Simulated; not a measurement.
# What is wrong with this input? (Al₂Ru)

Someone meant to compute Al₂Ru with r2SCAN, plane waves and PAW and wrote this input.

```yaml
crystal:
  lattice:
    - [0.0, 3.9898374997, 4.3915250777]
    - [2.3524746913, 0.0, 4.3915250777]
    - [2.3524746913, 3.9898374997, 0.0]
  atoms:
    - { symbol: Al, position: [0.07906103, 0.42093897, 0.07906103] }
    - { symbol: Al, position: [0.42093897, 0.07906103, 0.42093897] }
    - { symbol: Al, position: [0.17093897, 0.82906103, 0.17093897] }
    - { symbol: Al, position: [0.82906103, 0.17093897, 0.82906103] }
    - { symbol: Ru, position: [0.75, 0.75, 0.75] }
    - { symbol: Ru, position: [0.5, 0.5, 0.5] }
basis:
  ecutwfc: 500
kpoints:
  mp_grid: { grid: [10, 10, 10] }
hamiltonian:
  xc: r2scan
scf:
  occupations: { method: fermi_dirac, width: 0.3 }
output:
  forces: true
  stress: true
  eigenvalues: true
```

Command:

```bash
dft run input.yaml --threads 1 --pin off --max-ram 2560MiB --backend cpu --events-out ev --progress --plain --runs-dir out
```

Output, shortened (HF is the Harris–Foulkes energy, dr2 the density residual in eV):

```text
band count auto-derived: 30 (N_el = 44.0; filled up to band 22; 28 by the electrons, moments and atoms)
Pseudopotential: Al, paw, valence charge 3, recommended cutoff 500 eV (meta_gga)
Pseudopotential: Ru, paw, valence charge 16, recommended cutoff 500 eV (meta_gga)
Crystal: 6 atoms, lattice volume = 82.438 Å³
Basis set: ecut = 500 eV, 2075 PW (Γ), exchange–correlation on 180×160×144 points (64 copies of the dense FFT grid, shifted against one another)
Bands: 30, of which v1, the nominal top of the filled ones, is band 22 counted from 1 (21 counted from 0)
Symmetry: 8 space group operations
Space group: Fddd (ITA 70), of the structure as read, at distance tolerance 4.4e-5 Å
k-points: 171 of 1000
PAW frozen core: Al, regenerated for the run's functional (the file was generated under x = pbe(κ = 0.804, μ = 0.2195), c = pbe(β = 0.0667))
PAW frozen core: Ru, regenerated for the run's functional (the file was generated under x = pbe(κ = 0.804, μ = 0.2195), c = pbe(β = 0.0667))
Initial density: superposition of atomic densities, corrected by the library's trained network
SCF iter   1: HF=-13947.707106 eV  Δρ=6.21e-3  dr2=3.13e-2  dr2_τ=5.05e-2
SCF iter   2: HF=-13947.758345 eV  Δρ=4.13e-3  dr2=1.10e-2  dr2_τ=6.74e-4
SCF iter   3: HF=-13947.756606 eV  Δρ=1.76e-3  dr2=4.50e-3  dr2_τ=5.20e-4
SCF iter   4: HF=-13947.755821 eV  Δρ=3.82e-4  dr2=7.65e-5  dr2_τ=7.51e-6
SCF iter   5: HF=-13947.755811 eV  Δρ=1.19e-4  dr2=1.24e-5  dr2_τ=4.75e-7
SCF iter   6: HF=-13947.755807 eV  Δρ=3.55e-5  dr2=1.19e-6  dr2_τ=4.85e-8
SCF iter   7: F=-13947.755807 eV  HF=-13947.755807 eV  Δρ=4.59e-6  dr2=1.54e-8  dr2_τ=2.31e-10
SCF 1 converged in 7 iterations: F = -13947.755807 eV  dr2 = 1.54e-8
SCF converged after 7 iterations
Free energy (F): -13947.755807 eV
E sigma→0 (E₀):  -13947.590014 eV
Entropy (-TS):   -0.331586 eV (-55.264 meV/atom)
Fermi energy:    13.937039 eV
--- Forces (eV/Å), atoms counted from 1 ---
  atom   1  Al     0.00000000    -0.01533207     0.00000000
  atom   2  Al     0.00000000     0.01533207     0.00000000
  atom   3  Al     0.00000000     0.01533207     0.00000000
  atom   4  Al     0.00000000    -0.01533207     0.00000000
  atom   5  Ru    -0.00000000     0.00000000     0.00000000
  atom   6  Ru     0.00000000     0.00000000     0.00000000
--- Stress (GPa, compression-positive) ---
        0.335545       0.000000       0.000000
        0.000000       0.421622       0.000000
        0.000000       0.000000       1.088411
  P = ⅓ Tr σ = 0.6152 GPa (6.152 kbar)
```

Task: The run finished without an error. What is wrong all the same?

Result: The fault is a smearing wider than the gap allows. The width is not small against the gap, so it moves electrons across it. The cure is a narrow smearing or fixed occupations.

Fix:

```diff
 scf:
-  occupations: { method: fermi_dirac, width: 0.3 }
+  occupations: { method: gaussian, width: 0.01 }
```

With the mended input the run converges and gives a gap on the mesh of 0.17 eV, a pressure of 0.04 GPa. The faulty run's energy lay 13.0 meV per atom higher.

The mended run took 81 s on 1 thread of Oxide Virtual Turin-like Processor (Zen 5) (shared host), peak memory 0.94 GiB.